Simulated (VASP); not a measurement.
Crystal: La2Bi2S4OF.

```
La Bi S O F
1.0
     4.10958    0.00000    0.00000
     0.00000    4.10958    0.00000
     0.00000    0.00000   13.15014
La Bi S O F
2 2 4 1 1
Direct
  0.50000 0.00000 0.10603
  0.00000 0.50000 0.89397
  0.50000 0.00000 0.61649
  0.00000 0.50000 0.38351
  0.50000 0.00000 0.37811
  0.00000 0.50000 0.62189
  0.50000 0.00000 0.81665
  0.00000 0.50000 0.18335
  0.50000 0.50000 0.00000
  0.00000 0.00000 0.00000
```

The cell comes from a database or a generator and needn't be the stable form of this composition.

* Program: VASP 6.6.1
* Task: relaxation of cell and atoms
* Functional: LDA
* Potentials or basis: VASP PAW LDA potentials, release 64 (La, Bi_d, S, O, F)
* Cutoff: 600 eV
* k mesh: 10 × 10 × 4
* Occupations: methfessel-paxton, width 0.1 eV
* Spin: no spin polarisation

At the start: pressure -5.4 GPa; volume 22.21 Å³/atom.

Problem. Where does the relaxation end?

Solution. Over 16 steps the energy falls by 24.6 meV/atom and the volume is 20.81 Å³/atom (-6.3 %); space group P-4m2 (No. 115, to 0.05 Å).

Step by step:
| step | energy change (eV) | largest force (eV/Å) | pressure (GPa) | volume (Å³) |
| --- | --- | --- | --- | --- |
| 1 | 0.0000 | 0.3734 | -5.36 | 222.09 |
| 2 | -0.0705 | 0.7977 | 5.42 | 199.03 |
| 3 | -0.2397 | 0.2145 | -0.09 | 209.06 |
| 4 | -0.2396 | 0.2286 | 0.02 | 208.80 |
| 5 | -0.2441 | 0.0806 | 0.06 | 208.39 |
| 6 | -0.2441 | 0.0654 | 0.06 | 208.34 |
| 7 | -0.2451 | 0.0456 | -0.07 | 208.51 |
| 8 | -0.2452 | 0.0352 | -0.16 | 208.60 |
| 9 | -0.2457 | 0.0487 | 0.06 | 208.07 |
| 10 | -0.2457 | 0.0508 | 0.06 | 208.11 |
| 11 | -0.2460 | 0.0223 | 0.05 | 208.04 |
| 12 | -0.2461 | 0.0163 | 0.06 | 207.97 |
| 13 | -0.2461 | 0.0111 | -0.05 | 208.23 |
| 14 | -0.2461 | 0.0118 | -0.05 | 208.18 |
| 15 | -0.2461 | 0.0121 | -0.03 | 208.15 |
| 16 | -0.2462 | 0.0065 | 0.01 | 208.13 |

Final structure:
```xyz
10
Lattice="4.0140 0.0000 0.0000 0.0000 4.0140 0.0000 0.0000 0.0000 12.9173" Properties=species:S:1:pos:R:3 pbc="T T T"
La    2.0070    0.0000    1.3781
La    0.0000    2.0070   11.5392
Bi    2.0070    0.0000    7.9478
Bi    4.0140    2.0070    4.9696
S     2.0070    0.0000    4.8914
S     0.0000    2.0070    8.0259
S     2.0070    0.0000   10.5396
S     4.0140    2.0070    2.3777
O     2.0070    2.0070    0.0000
F     0.0000    0.0000    0.0000
```

Caveat: an odd number of electrons without spin polarisation forces a metal; a magnetic or distorted state may lie lower.

Cost: the LDA cell relaxation behind this (10 atoms in its input) took 43 min on 4 MPI ranks of Intel Xeon Platinum 8488C (Sapphire Rapids). Launch command: `mpirun -np 4 vasp_std > vasp.out`. The host was shared, so the time is rough.
